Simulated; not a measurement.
CaCu2Si2

```
Ca Si Cu
1.0
    -2.02000    2.02000    5.00000
     2.02000   -2.02000    5.00000
     2.02000    2.02000   -5.00000
Ca Si Cu
1 2 2
Direct
  0.00000 0.00000 0.00000
  0.38400 0.38400 0.00000
  0.61600 0.61600 0.00000
  0.75000 0.25000 0.50000
  0.25000 0.75000 0.50000
```

Atoms are numbered in the order listed.

The cell is COD entry 7222657, as deposited and not checked against the literature; nothing was relaxed.

Methods: DFT, PBE, all-electron LAPW, scalar-relativistic; DFT, PBE, PAW with the program's default frozen-core files, scalar-relativistic.

For LAPW: a Γ-centred 9×9×12 k mesh, Fermi–Dirac smearing of 0.05 eV, basis error target 0.5 meV/atom, no spin polarisation; this mesh doesn't keep the crystal's whole symmetry, which leaves small spurious terms. PAW takes a cutoff of 420 eV at this cell. The runs share mesh, smearing and spin set-up. Values come from LAPW unless marked.

```json
{
  "Löwdin charges (with 0.71 e of the cell spilling out of the atomic basis, so their sizes and signs hang on that basis)": "Ca1 1.60, Si2 -1.02, Cu4 0.57 e",
  "Band gap": "none: bands cross the Fermi level, a metal",
  "Bader charges (from the PAW run)": "Ca1 +1.33, Si2 -0.42, Cu4 -0.25 e",
  "Largest force": "0.01009 Ha/bohr on Si2",
  "Volume per atom": "16.32 Å³"
}
```

Q: Predict this quantity. Pressure at this cell.

A: 0.15 GPa.

Q: Give the computed value. Density of states at the Fermi level (0.2 eV bin).

A: 1.50 states/eV per cell.

Q: Stress xx, yy, zz (compression positive): what does the calculation give?

A: 0.10, 0.10, 0.27 GPa.

Of two timed runs behind this (inputs of 5 atoms), the shorter needed 50 s of wall time and the longer 4.3 min, on 2 threads (processor not recorded). The program was a development build.
